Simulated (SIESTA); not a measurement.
Set up this calculation in SIESTA 5.4.2, as the native input.

| Item | Value |
| --- | --- |
| Task | single point |
| Functional | PBE |
| Potentials or basis | PseudoDojo 0.4 standard (PBE files) |
| Basis | DZP (energy shift 0.003 Ry; two zetas on semicore shells) |
| Grid cutoff | 800 Ry |
| Energy shift | 0.003 Ry |
| k mesh | 9 × 9 × 9 |
| Occupations | fermi-dirac, width 0.05 eV |
| Spin | no spin polarisation |

Crystal: AlIr.

```
Ir Al
1.0
     2.99455    0.00000    0.00000
     0.00000    2.99455    0.00000
     0.00000    0.00000    2.99455
Ir Al
1 1
Direct
  0.51315 0.50354 0.48606
  0.01366 0.99960 0.00045
```

The cell comes from a database or a generator and needn't be the stable form of this composition.

The cell isn't the ideal one: atoms moved at random, drawn with an rms of 0.05 Å.

One way to write it, as run:

AlIr.fdf

```
SystemName                      AlIr
SystemLabel                     AlIr
NumberOfSpecies                 2
NumberOfAtoms                   2
%block ChemicalSpeciesLabel
  1  77 Ir
  2  13 Al
%endblock ChemicalSpeciesLabel
%include structure.fdf

%block kgrid.MonkhorstPack
    9   0   0  0.0
    0   9   0  0.0
    0   0   9  0.0
%endblock kgrid.MonkhorstPack
XC.Functional                   GGA
XC.Authors                      PBE
PAO.BasisSize                   DZP
PAO.EnergyShift                 0.003 Ry
Mesh.Cutoff                     800 Ry
OccupationFunction              FD
ElectronicTemperature           0.05 eV
MaxSCFIterations                120
SCF.MustConverge                false
SCF.Mixer.Method                Pulay
SCF.Mixer.Weight                0.25
SCF.Mixer.History               8
SCF.DM.Tolerance                5.0e-05
SCF.H.Tolerance                 1.0e-03 eV
WriteForces                     true
Charge.Mulliken                 end
%block PAO.Basis
  Ir 5
  n=5 0 2
    2.793 0.000
  n=6 0 2
    6.789 0.000
  n=5 1 2
    3.326 0.000
  n=6 1 1
    6.789
  n=5 2 2
    5.613 0.000
%endblock PAO.Basis
```

structure.fdf

```
LatticeConstant                 1.0 Ang
%block LatticeVectors
     2.9945548500     0.0000000000     0.0000000000
     0.0000000000     2.9945548500     0.0000000000
     0.0000000000     0.0000000000     2.9945548500
%endblock LatticeVectors
AtomicCoordinatesFormat         Fractional
%block AtomicCoordinatesAndAtomicSpecies
     0.5131490000     0.5035390000     0.4860590000  1  Ir
     0.0136630000    -0.0003960000     0.0004510000  2  Al
%endblock AtomicCoordinatesAndAtomicSpecies
```

Potentials or basis: PseudoDojo 0.4 standard (PBE files), DZP (energy shift 0.003 Ry; two zetas on semicore shells).

Run with:

```sh
$ siesta < AlIr.fdf > AlIr.out 2>&1
```

It gave:

| Property | Result |
| --- | --- |
| Pressure | 5.4 GPa |
| Largest force | 0.366 eV/Å |
| Band gap on the k mesh | none (metal or under the smearing width) |

Caveat: short orbitals over semicore shells can move pressures by several GPa; the valence orbitals were made in a potential fitted to the semicore shell under them, which widens gaps by tenths of an eV or more; the basis of atomic orbitals isn't converged, which shifts pressures, moduli and gaps.

It took 100 s on 1 thread of Arm Neoverse V2 (shared host), peak memory 0.39 GiB.
